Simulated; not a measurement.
The system is ZrO2.

```xyz
3
Lattice="0.0000 2.5451 2.5451 2.5451 0.0000 2.5451 2.5451 2.5451 0.0000" Properties=species:S:1:pos:R:3 pbc="T T T"
Zr    0.0000    0.0000    0.0000
O     3.8176    3.8176    3.8176
O     1.2725    1.2725    1.2725
```

Measurements of this composition are mostly on another form, of space group No. 14.

- Program: an electronic-structure code
- Task: relaxation of cell and atoms
- Functional: BLYP
- Potentials or basis: built-in PAW
- Cutoff: 420 eV (not typed: the program's choice for these potentials)
- k mesh: 9 × 9 × 9
- Occupations: fermi-dirac, width 0.05 eV
- Spin: no spin polarisation

At the start: volume 10.99 Å³/atom.

Question: Where does the relaxation end?

Answer: It ends after 7 steps and the volume is 11.48 Å³/atom (+4.5 %); space group Fm-3m (No. 225, to 0.05 Å).

The path:
```csv
step,energy change (eV),largest force (eV/Å),volume (Å³)
1,0.0000,0.0000,32.97
2,-0.0355,0.0000,34.68
3,-0.0388,0.0000,34.41
4,-0.0388,0.0000,34.39
5,-0.0481,0.0000,34.39
6,-0.0479,0.0000,34.45
7,-0.0480,0.0000,34.45
```

Final structure:
```xyz
3
Lattice="0.0000 2.5826 2.5826 2.5826 0.0000 2.5826 2.5826 2.5826 0.0000" Properties=species:S:1:pos:R:3 pbc="T T T"
Zr    0.0000    0.0000    0.0000
O     3.8739    3.8739    3.8739
O     1.2913    1.2913    1.2913
```

Caveat: the plane-wave basis is chosen anew once the cell has moved, so the energies of steps on either side of that aren't comparable; the pressure holds a Pulay correction of +0.8 GPa for the finite cutoff; the PAW data sets come from PBE, with cores solved anew for the run's functional, which leaves a small shift of forces and pressure.

Timing: the BLYP cell relaxation behind this (3 atoms in its input) needed 4.7 s of wall time on 2 threads of Arm Neoverse V1, with a peak memory of 0.32 GiB. Command: `dft run input.yaml --threads 2 --pin off --max-ram 5120MiB --backend cpu --events-out ev --progress --plain --runs-dir out`. The host was shared, so the time is rough. The program was a development build.
